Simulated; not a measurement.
**NbTe2 under changes of volume**

One of the cells (28.563 Å³/atom); the others are scaled copies at fixed shape and fractional positions:

```
CELL_PARAMETERS angstrom
3.72046 0.00000 0.00000
-1.86023 3.22202 0.00000
0.00000 0.00000 7.14827
ATOMIC_POSITIONS crystal
Te 0.33333 0.66667 0.25437
Te 0.66667 0.33333 0.74563
Nb 0.00000 0.00000 0.00000
```

Measurements of this composition are mostly on another form, of space group No. 12.

| Item | Value |
| --- | --- |
| Program | unnamed code |
| Functional | PBEsol |
| Potentials or basis | built-in PAW |
| Cutoff | 420 eV (not typed: the program's choice for these potentials) |
| k mesh | 8 × 8 × 4 |
| Occupations | fermi-dirac, width 0.05 eV |
| Spin | no spin polarisation |

| volume (Å³/atom) | energy over the lowest point (meV/atom) | pressure (GPa) | largest force (eV/Å) |
| --- | --- | --- | --- |
| 26.849 | 1.37 | 1.4 | 0.628 |
| 27.421 | 0.00 | -0.4 | 0.356 |
| 27.992 | 4.71 | -2.1 | 0.103 |
| 28.563 | 14.87 | -3.5 | 0.131 |
| 29.134 | 29.88 | -4.8 | 0.349 |
| 29.706 | ? | ? | ? |
| 30.277 | 72.44 | -7.0 | 0.739 |

What does the run at 29.706 Å³/atom give?

Energy over the lowest point 49.22 meV/atom; pressure -5.9 GPa; largest force 0.551 eV/Å.

Worked out: A Birch-Murnaghan fit of order 3 (a polynomial in V^(-2/3)) to the other rows has its minimum at 27.26 Å³/atom with B0 = V·E''(V) = 84 GPa and B' = 4.5 at fixed shape and positions, which overstates the stiffness. It gives 49.24 meV/atom at 29.706 Å³/atom, against the run's 49.22, and -dE/dV = -6.0 GPa, against -5.9.

Energies are extrapolated to zero smearing.

Caveats: this functional lacks dispersion, which binds the layers, so the pressure and a relaxed spacing across them are unreliable; the PAW data sets come from PBE, with cores solved anew for the run's functional, which leaves a small shift of forces and pressure.

Time and hardware: 7 timed runs behind this (PBEsol single point; inputs of 3 atoms) needed 2.6 to 5.3 s of wall time each (median 3 s), on one thread of Intel Xeon at 2.3 GHz. Launch command: `dft run input.yaml --threads 1 --pin off --max-ram 3584MiB --backend cpu --events-out ev --progress --plain --runs-dir out`. The hosts were shared, and the program was a development build.
